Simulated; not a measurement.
A 20-atom cell of SnPS₃ (P2_1/c) from a materials database, relaxed with r2SCAN+rVV10. The symmetry is P2_1/c (No. 14, monoclinic); conventional cell a = 6.530 Å, b = 7.465 Å, c = 11.363 Å, β = 124.0°, 22.98 Å³ an atom. Sn has 7 S at 2.74–3.36 Å; P has 3 S at 2.02–2.05 Å and 1 P at 2.22 Å; S has 1 P at 2.05 Å and 3 Sn at 2.78–3.30 Å; S has 1 P at 2.02 Å and 2 Sn at 2.74–3.36 Å; S has 1 P at 2.02 Å and 2 Sn at 2.87–3.09 Å.

```yaml
crystal:
  lattice:
    - [6.52995, 0.00000, -0.06874]
    - [0.00000, 7.46545, 0.00000]
    - [-6.61446, 0.00000, 9.49613]
  atoms:
    - { symbol: Sn, position: [0.83027, 0.88860, 0.53708] }
    - { symbol: Sn, position: [0.83027, 0.11140, 0.03708] }
    - { symbol: Sn, position: [0.18210, 0.61135, 0.97362] }
    - { symbol: Sn, position: [0.18210, 0.38865, 0.47362] }
    - { symbol: P, position: [0.51960, 0.35853, 0.32489] }
    - { symbol: P, position: [0.51960, 0.64147, 0.82489] }
    - { symbol: P, position: [0.49268, 0.14142, 0.18577] }
    - { symbol: P, position: [0.49268, 0.85858, 0.68577] }
    - { symbol: S, position: [0.15613, 0.55899, 0.72798] }
    - { symbol: S, position: [0.15613, 0.44101, 0.22798] }
    - { symbol: S, position: [0.72177, 0.44578, 0.81401] }
    - { symbol: S, position: [0.72177, 0.55422, 0.31401] }
    - { symbol: S, position: [0.34283, 0.75149, 0.49196] }
    - { symbol: S, position: [0.34283, 0.24851, 0.99196] }
    - { symbol: S, position: [0.85616, 0.94105, 0.78266] }
    - { symbol: S, position: [0.85616, 0.05895, 0.28266] }
    - { symbol: S, position: [0.29054, 0.05429, 0.69665] }
    - { symbol: S, position: [0.29054, 0.94571, 0.19665] }
    - { symbol: S, position: [0.66943, 0.74857, 0.01868] }
    - { symbol: S, position: [0.66943, 0.25143, 0.51868] }
```

3 runs of the program on this cell differ in the functional (and in the settings that go with it). Levels are in eV from each run's valence top; v1 is the last filled band, c1 the first empty one.

Run A, mean stress +0.5 GPa (compression positive):
```
point     v4     v3     v2     v1    c1    c2
    Γ  -0.75  -0.56  -0.45  -0.23  2.60  3.05
    Z  -0.71  -0.71  -0.12  -0.12  2.98  2.98
    D  -0.85  -0.85  -0.41  -0.41  3.00  3.00
    B  -0.79  -0.79  -0.45  -0.45  3.10  3.10
```

Run B, mean stress +0.4 GPa (compression positive):
```
point     v4     v3     v2     v1    c1    c2
    Γ  -0.79  -0.60  -0.48  -0.25  3.25  3.71
    Z  -0.75  -0.75  -0.14  -0.14  3.64  3.64
    D  -0.89  -0.89  -0.44  -0.44  3.66  3.66
    B  -0.83  -0.83  -0.47  -0.47  3.77  3.77
```

Run C, mean stress +0.8 GPa (compression positive):
```
point     v4     v3     v2     v1    c1    c2
    Γ  -0.60  -0.48  -0.40  -0.24  2.13  2.64
    Z  -0.63  -0.63  -0.11  -0.11  2.53  2.53
    D  -0.76  -0.76  -0.36  -0.36  2.56  2.56
    B  -0.69  -0.69  -0.38  -0.38  2.65  2.65
```

Question: Match the runs to r2SCAN, HSE06, PBE0.

Answer: A is HSE06, B is PBE0, C is r2SCAN. In order of the gap: r2SCAN 1.82, HSE06 2.22, PBE0 2.86 eV.

Spin-unpolarised throughout; all numbers are computed.

No spin-orbit coupling is included; it can move band edges with weight on the heavy atoms by tenths of an eV.

The stress of a hybrid is loosely converged in these runs.

The meshes of the hybrids are coarse, so their gaps aren't converged to the digits shown.

Time and hardware: 6 timed runs behind this (inputs of 20 atoms) needed 37 s to 4.9 min of wall time each (median 3 min), on one NVIDIA H100 GPU, with 2 threads of AMD EPYC 7R13 (Zen 3). Of these: PBE band structure, 37 s; r2SCAN single point, 38 s; HSE06 single point, 3.6 min; PBE0 single point, 3.8 min; r2SCAN+rVV10 relaxation, 4.9 min. Each time covers all that its run computed. The hosts were shared, and the program was a development build.
